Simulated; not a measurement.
The system is AlAs.

```
As Al
1.0
     0.00000    2.83040    2.83040
     2.83040    0.00000    2.83040
     2.83040    2.83040    0.00000
As Al
1 1
Direct
  0.75000 0.75000 0.75000
  0.00000 0.00000 0.00000
```

```yaml
Program: an electronic-structure code
Task: single point
Functional: PBE
Potentials_or_basis: built-in PAW
Cutoff: "420 eV (not typed: the program's choice for these potentials)"
k_mesh: 8 × 8 × 8
Occupations: fermi-dirac, width 0.05 eV
Spin: no spin polarisation
```

On this cell: pressure 2.6 GPa; largest force zero by symmetry; band gap on the k mesh 1.44 eV, indirect (least direct gap 2.05 eV).

The same run follows on a disturbed copy (atoms moved at random, drawn with an rms of 0.05 Å):

```
CELL_PARAMETERS angstrom
0.00000 2.83040 2.83040
2.83040 0.00000 2.83040
2.83040 2.83040 0.00000
ATOMIC_POSITIONS crystal
As 0.74729 0.75182 0.73766
Al 0.99711 0.98821 0.00603
```

Problem. What does the disturbed cell give?

Solution. The energy moves by +10.7 meV/atom; pressure 2.7 GPa; largest force 0.660 eV/Å; band gap on the k mesh 1.27 eV, indirect (least direct gap 1.89 eV).

Forces on the atoms (eV/Å):
```
As   0.183  0.501 -0.389
Al  -0.183 -0.501  0.389
```

Stress tensor (GPa, compression positive):
```
 2.77  1.20 -1.56
 1.20  2.66 -0.54
-1.56 -0.54  2.71
```

A k mesh can miss the band edges.

Timing: of two timed runs behind this (PBE single point; inputs of 2 atoms), the shorter took 1.9 s of wall time and the longer 8 s, on one thread of Intel Xeon at 2.3 GHz. Launch command: `dft run input.yaml --threads 1 --pin off --max-ram 3584MiB --backend cpu --events-out ev --progress --plain --runs-dir out`. The hosts were shared, so the times are rough. The program was a development build.
